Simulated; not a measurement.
Input, command and steps of a relaxation.

```yaml
crystal:
  lattice:
    - [6.24, 0.0, 0.0]
    - [0.0, 6.43, 0.0]
    - [0.0, 0.0, 4.2]
  atoms:
    - { symbol: Ca, position: [0.0, 0.0, 0.0] }
    - { symbol: Ca, position: [0.5, 0.5, 0.5] }
    - { symbol: Cl, position: [0.275, 0.325, 0.0] }
    - { symbol: Cl, position: [0.725, 0.675, 0.0] }
    - { symbol: Cl, position: [0.775, 0.175, 0.5] }
    - { symbol: Cl, position: [0.225, 0.825, 0.5] }
basis:
  ecutwfc: 420
kpoints:
  mp_grid: { grid: [4, 4, 6] }
hamiltonian:
  xc: pbe
scf:
  occupations: { method: gaussian, width: 0.02 }
output:
  forces: true
  stress: true
  eigenvalues: true
relax:
  adjacent_minimum: "off"
  f_tol: 0.01
  max_steps: 40
```

```bash
dft run input.yaml --threads 1 --pin off --max-ram 2560MiB --backend cpu --events-out ev --progress --plain --runs-dir out
```

Theory: DFT PBE, scalar-relativistic, plane waves, PAW.

Of 4 frames 4 are shown, positions in Å and forces in eV/Å; the SCF threshold varies from step to step.

```xyz
6
Lattice="6.2400 0.0000 0.0000 0.0000 6.4300 0.0000 0.0000 0.0000 4.2000" Properties=species:S:1:pos:R:3:forces:R:3 pbc="T T T" step=1 free_energy_over_end_meV_per_atom=1.92
Ca    0.0000    0.0000    0.0000    0.0000    0.0000    0.0000
Ca    3.1200    3.2150    2.1000    0.0000    0.0000    0.0000
Cl    1.7160    2.0897    0.0000    0.1138    0.1242    0.0000
Cl    4.5240    4.3403    0.0000   -0.1138   -0.1242    0.0000
Cl    4.8360    1.1253    2.1000    0.1138   -0.1242    0.0000
Cl    1.4040    5.3048    2.1000   -0.1138    0.1242    0.0000
6
Lattice="6.2400 0.0000 0.0000 0.0000 6.4300 0.0000 0.0000 0.0000 4.2000" Properties=species:S:1:pos:R:3:forces:R:3 pbc="T T T" step=2 free_energy_over_end_meV_per_atom=0.16
Ca    0.0000    0.0000    0.0000    0.0000    0.0000    0.0000
Ca    3.1200    3.2150    2.1000    0.0000    0.0000    0.0000
Cl    1.7354    2.1176    0.0000   -0.0159   -0.0026    0.0000
Cl    4.5046    4.3124    0.0000    0.0159    0.0026    0.0000
Cl    4.8554    1.0974    2.1000   -0.0159    0.0026    0.0000
Cl    1.3846    5.3326    2.1000    0.0159   -0.0026    0.0000
6
Lattice="6.2400 0.0000 0.0000 0.0000 6.4300 0.0000 0.0000 0.0000 4.2000" Properties=species:S:1:pos:R:3:forces:R:3 pbc="T T T" step=3 free_energy_over_end_meV_per_atom=0.09
Ca    0.0000    0.0000    0.0000    0.0000    0.0000    0.0000
Ca    3.1200    3.2150    2.1000    0.0000    0.0000    0.0000
Cl    1.7259    2.1243    0.0000   -0.0057    0.0047    0.0000
Cl    4.5141    4.3057    0.0000    0.0057   -0.0047    0.0000
Cl    4.8459    1.0907    2.1000   -0.0057   -0.0047    0.0000
Cl    1.3941    5.3393    2.1000    0.0057    0.0047    0.0000
6
Lattice="6.2400 0.0000 0.0000 0.0000 6.4300 0.0000 0.0000 0.0000 4.2000" Properties=species:S:1:pos:R:3:forces:R:3 pbc="T T T" step=4 free_energy_over_end_meV_per_atom=0.00
Ca    0.0000    0.0000    0.0000    0.0000    0.0000    0.0000
Ca    3.1200    3.2150    2.1000    0.0000    0.0000    0.0000
Cl    1.6961    2.1545    0.0000    0.0049    0.0023    0.0000
Cl    4.5439    4.2755    0.0000   -0.0049   -0.0023    0.0000
Cl    4.8161    1.0605    2.1000    0.0049   -0.0023    0.0000
Cl    1.4239    5.3695    2.1000   -0.0049    0.0023    0.0000
```

Time: 25 s on 1 thread of Intel(R) Xeon(R) Platinum 8488C (Sapphire Rapids), with other jobs on the host, peak memory 0.59 GiB.